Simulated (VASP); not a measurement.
# Settings for CdSiP₂: band structure

CdSiP₂, I-42d (no. 122), 8 atoms in the cell. RSCAN; PAW potentials Cd, P, Si (PBE set). VASP 6.6.1.

Wanted: band energies at the path's corners within 0.006 eV; smallest gap over path and mesh within 0.003 eV.

Route: KPOINTS_OPT.

Band energies at the path's corners: the two highest filled and two next bands alone, counted from the valence top.

POSCAR:
```
CdSiP2
1.0
   -2.8436137418      2.8436137418      5.2485579018
    2.8436137418     -2.8436137418      5.2485579018
    2.8436137418      2.8436137418     -5.2485579018
Cd P Si
2 4 2
Direct
    0.0000000000      0.0000000000      0.0000000000
    0.7500000000      0.2500000000      0.5000000000
    0.5781283000      0.1250000000      0.9531283000
    0.3750000000      0.4218717000      0.5468717000
    0.1718717000      0.6250000000      0.0468717000
    0.8750000000      0.8281283000      0.4531283000
    0.2500000000      0.7500000000      0.5000000000
    0.5000000000      0.5000000000      0.0000000000
```

The series start from Plane-wave cutoff (eV): 320; k-point mesh: 5 × 5 × 5; Electronic threshold (eV): 1e-6; Precision mode (PREC): Accurate; Bands in all (NBANDS): 44; Aspherical gradient terms in the spheres (LASPH): yes. Each series keeps the choices made before it, and each single choice may use up half of a tolerance.

## Plane-wave cutoff (eV)

| Plane-wave cutoff (eV) | Band energies at the path's corners, largest deviation (eV) | Smallest gap over path and mesh (eV) | Time (s) |
|---|---|---|---|
| 220 | 0.0156 | 1.6397 | 135 |
| 280 | 0.0053 | 1.6311 | 219 |
| 320 | 0.0023 | 1.6294 | 336 |
| 360 | 0.0017 | 1.6297 | 479 |
| 440 | 0.0004 | 1.6303 | 641 |
| 550 (reference) | 0.0000 | 1.6304 | 1272 |

Chosen: 320, the loosest value from which every tighter one stays within half of the tolerance.

## k-point mesh

| k-point mesh | Band energies at the path's corners, largest deviation (eV) | Smallest gap over path and mesh (eV) |
|---|---|---|
| 2 × 2 × 2 | 0.0125 | 1.6170 |
| 3 × 3 × 3 | 0.0025 | 1.6270 |
| 4 × 4 × 4 | 0.0002 | 1.6293 |
| 5 × 5 × 5 | 0.0001 | 1.6294 |
| 6 × 6 × 6 | 0.0001 | 1.6295 |
| 7 × 7 × 7 (reference) | 0.0000 | 1.6295 |

Chosen: 4 × 4 × 4.

Also changed on the way: k points a path segment: from 12 to 5.

A joint check of all choices isn't shown.

## The input

INCAR:
```
ALGO = Normal ; EDIFF = 1E-6
EFERMI = MIDGAP ; ENCUT = 320
GGA_COMPAT = False ; ISMEAR = 0
KPAR = 8 ; LASPH = True
LCHARG = False ; LMIXTAU = True
LREAL = False ; LWAVE = False
METAGGA = RSCAN ; NBANDS = 44
NELM = 120 ; PREC = Accurate
SIGMA = 0.03
```

KPOINTS:
```
Automatic mesh
0
Gamma
  4 4 4
  0 0 0
```

KPOINTS_OPT:
```
path GXYSGZS1NPY1Z,XP
5
line-mode
reciprocal
 0.0000000000  0.0000000000  0.0000000000  G
 0.0000000000  0.0000000000  0.5000000000  X

 0.0000000000  0.0000000000  0.5000000000  X
-0.1467679498  0.1467679498  0.5000000000  Y

-0.1467679498  0.1467679498  0.5000000000  Y
-0.3233839749  0.3233839749  0.3233839749  S

-0.3233839749  0.3233839749  0.3233839749  S
 0.0000000000  0.0000000000  0.0000000000  G

 0.0000000000  0.0000000000  0.0000000000  G
 0.5000000000  0.5000000000 -0.5000000000  Z

 0.5000000000  0.5000000000 -0.5000000000  Z
 0.3233839749  0.6766160251 -0.3233839749  S1

 0.3233839749  0.6766160251 -0.3233839749  S1
 0.0000000000  0.5000000000  0.0000000000  N

 0.0000000000  0.5000000000  0.0000000000  N
 0.2500000000  0.2500000000  0.2500000000  P

 0.2500000000  0.2500000000  0.2500000000  P
 0.5000000000  0.5000000000 -0.1467679498  Y1

 0.5000000000  0.5000000000 -0.1467679498  Y1
 0.5000000000  0.5000000000 -0.5000000000  Z

 0.0000000000  0.0000000000  0.5000000000  X
 0.2500000000  0.2500000000  0.2500000000  P
```

Commands:
```
cat potpaw_PBE.64/Cd/POTCAR potpaw_PBE.64/P/POTCAR potpaw_PBE.64/Si/POTCAR > POTCAR
mpirun -np 8 vasp_std > vasp.out
```

Limits: rSCAN gaps are mostly well below measured ones; 5 points a segment give these numbers, but are too few to draw the bands.

The chosen input took VASP 6.6.1 208 s on 8 cores (Intel Xeon Platinum 8375C @ 2.90GHz (Ice Lake)), a shared host.
